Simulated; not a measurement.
# OsRu: an axial (c/a) deformation path

The task here is to estimate one member of a computed series from the others.

Method: DFT PBEsol, scalar-relativistic, plane waves, PAW.

1 further run of the same task is left out (set aside as unsound or not needed).

## The system as given

It takes space group P-6m2 (No. 187, hexagonal). The conventional cell has a = 2.727 Å, b = 2.727 Å, c = 4.300 Å, α = 90.00°, β = 90.00°, γ = 120.00°. Around Ru (site symmetry -6m2) lie 6 Os at 2.66 Å and 6 Ru at 2.73 Å. Os (site symmetry -6m2) is surrounded by 6 Ru at 2.66 Å and 6 Os at 2.73 Å.

As a file:

```
CELL_PARAMETERS angstrom
2.72701 0.00000 0.00000
-1.36351 2.36166 0.00000
0.00000 0.00000 4.30032
ATOMIC_POSITIONS crystal
Ru 0.33333 0.66667 0.00000
Os 0.66667 0.33333 0.50000
```

Source of the structure: the Materials Project (structure only).

The first run:

Contents of input.yaml:

```yaml
crystal:
  lattice:
    - [2.7270104592, 0.0, 0.0]
    - [-1.3635052296, 2.3616603341, 0.0]
    - [0.0, 0.0, 4.30032006]
  atoms:
    - { symbol: Ru, position: [0.33333333, 0.66666667, 0.0] }
    - { symbol: Os, position: [0.66666667, 0.33333333, 0.5] }
basis:
  ecutwfc: 420
kpoints:
  mp_grid: { grid: [9, 9, 4] }
hamiltonian:
  xc: pbesol
scf:
  occupations: { method: gaussian, width: 0.1 }
output:
  forces: true
  stress: true
  eigenvalues: true
```

Among the steps run: Quick check of gap, pressure and forces; Zero of the scan; ρ = 0.850; ρ = 1.200; ρ = 0.920; ρ = 1.100; Point ρ = 0.960.

One table of the session follows, with a row left open; its other results are not shown here.

```
    ρ  ΔE (meV/atom)  pressure (GPa)
0.850          356.9             5.9
0.920          103.3            -2.4
0.960           26.1            -5.2
1.000            0.0            -6.5
1.100              ?               ?
1.200          482.0             6.7
```

**Question.** Estimate the row for ρ = 1.100.

Worked estimate for «ΔE (meV/atom)». A straight line through the neighbours (1.000, 0.0) and (1.200, 482.0) gives 0.0 + (482.0 − 0.0) × (1.100 − 1.000) / (1.200 − 1.000) = 241.0; a parabola fitted to 3 rows on both sides gives 113.4.

As computed: ΔE (meV/atom): 133.2; pressure (GPa): -3.7. In «ΔE (meV/atom)» the line misses by +107.8 and the parabola by -19.8.

Run times: 7 of the runs behind this (PBEsol single point; inputs of 2 atoms) needed 1.9 to 19 s of wall time each (median 17 s), on one thread (processor not recorded). The program was a development build.
